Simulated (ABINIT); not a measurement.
Crystal: BaH2.

```
Ba H
1.0
     4.46203    0.00000    0.00000
    -2.23101    3.86423    0.00000
     0.00000    0.00000    6.05529
Ba H
2 4
Direct
  0.33333 0.66667 0.25000
  0.66667 0.33333 0.75000
  0.00000 0.00000 0.00000
  0.00000 0.00000 0.50000
  0.66667 0.33333 0.25000
  0.33333 0.66667 0.75000
```

The cell comes from a database or a generator and needn't be the stable form of this composition.

Base run:

| Quantity | Value |
| --- | --- |
| Program | ABINIT 10.8.3 (patched build) |
| Functional | LDA |
| Potentials or basis | JTH PAW LDA v2.0 |
| Cutoff | 816 eV |
| k mesh | 4 × 4 × 3 |
| Occupations | fermi-dirac, width 0.05 eV |
| Spin | no spin polarisation |

Its results: band gap on the k mesh 1.90 eV, indirect (least direct gap 2.48 eV); pressure -3.0 GPa.

Problem. After a change of settings the same cell gave: band gap on the k mesh 1.33 eV, indirect (least direct gap 2.46 eV); pressure -3.0 GPa. Which change was it?
A. k mesh from 4 × 4 × 3 to 9 × 9 × 6
B. k mesh from 4 × 4 × 3 to 7 × 7 × 5
C. functional from LDA to LDA-PZ; k mesh from 4 × 4 × 3 to 7 × 7 × 5
D. functional from LDA to PBEsol; potentials or basis from JTH PAW LDA v2.0 to JTH PAW PBE v2.0

Solution. A.

Caveats: this set's barium file shifts pressures by 1.5 GPa and gaps by 0.1 eV against other sets; spin-orbit coupling is left out, which moves the levels of the heavy elements; an odd mesh through Γ misses points on the zone boundary, where band edges often lie.

Wall times with 6 atoms in the input: PBEsol single point, 34 s; LDA single point (2 runs), 24 s to 2.4 min each; LDA-PZ band structure, 3.2 min; LDA band structure, 3.5 min. They ran on one thread of Arm Neoverse V1. Launch command: `abinit run.abi > log 2>&1`. Each time covers all that its run computed. The hosts were shared with other jobs.
